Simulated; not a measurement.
## Two states of CuF₂

```
CELL_PARAMETERS angstrom
3.31901 0.00000 0.00000
0.00000 4.58283 0.00000
-2.77883 0.00000 4.60471
ATOMIC_POSITIONS crystal
Cu 0.00000 0.00000 0.00000
Cu 0.00000 0.50000 0.50000
F 0.25580 0.29680 0.29510
F 0.74420 0.79680 0.20490
F 0.74420 0.70320 0.70490
F 0.25580 0.20320 0.79510
```

Method: r2SCAN, with U_eff = 4.46 eV on Cu d (all-electron-ortho-atomic projectors); PAW, plane waves to 500 eV, 6×4×4 Γ-centred mesh, gaussian occupations (width 0.0165 eV), atoms fixed.

State A: Cu1 up, Cu2 up (collinear spin). State B: Cu1 up, Cu2 down (collinear spin).

Question: Compare the two self-consistent states.

Answer: State B is lower by 5.1 meV an atom at zero smearing.

```
state  free energy (meV/atom)  largest moment in a small sphere (μB)  net moment (μB/cell)  gap on mesh (eV)  pressure (GPa)  largest force (eV/Å)
    A                     5.1                                   0.83                  2.00              3.14            -2.1                  0.03
    B                     0.0                                   0.82                  0.00              3.45            -2.3                  0.02
```

Origin: a database entry at a rescaled volume.

Of two timed runs behind this (inputs of 6 atoms), the shorter took 94 s of wall time and the longer 2.2 min, on one thread (processor not recorded). The program was a development build.
